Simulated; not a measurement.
ZnNi3C:

```xyz
5
Lattice="3.7663 0.0000 0.0000 0.0000 3.7663 0.0000 0.0000 0.0000 3.7663" Properties=species:S:1:pos:R:3 pbc="T T T"
Zn    0.0000    0.0000    0.0000
Ni    1.8831    0.0000    1.8831
Ni    1.8831    1.8831    0.0000
Ni    0.0000    1.8831    1.8831
C     1.8831    1.8831    1.8831
```

The cell comes from a database or a generator and needn't be the stable form of this composition.

Base run:

* Program: an electronic-structure code
* Functional: PBE
* Potentials or basis: built-in PAW
* Cutoff: 420 eV (not typed: the program's choice for these potentials)
* k mesh: 6 × 6 × 6
* Occupations: fermi-dirac, width 0.05 eV
* Spin: collinear spin, ferromagnetic start
* Starting moments: [0.0, 1.5, 1.5, 1.5, 0.0] μB
* Fixed moment: 4.5 μB

Its results: pressure 16.3 GPa; site moments Zn +0.19; Ni +1.11; C +0.34 μB.

Q: The run is repeated on the same cell with these changes: fixed moment from 4.5 μB to 3.8 μB; moments at the start from [0.0, 1.5, 1.5, 1.5, 0.0] to [0.0, 1.27, 1.27, 1.27, 0.0]. What comes out?

A: Pressure 11.8 GPa; site moments Zn +0.12; Ni +0.97; C +0.28 μB.

Caveats: the total moment is fixed, so each spin has its own Fermi level; the thresholds are loose for stress.

Of two timed runs behind this (PBE single point; inputs of 5 atoms), the shorter took 4.9 s of wall time and the longer 5.4 s, on 2 threads of Arm Neoverse V1. Launch command: `dft run input.yaml --threads 2 --pin off --max-ram 5632MiB --backend cpu --events-out ev --progress --plain --runs-dir out`. The hosts were shared, so the times are rough. The program was a development build.
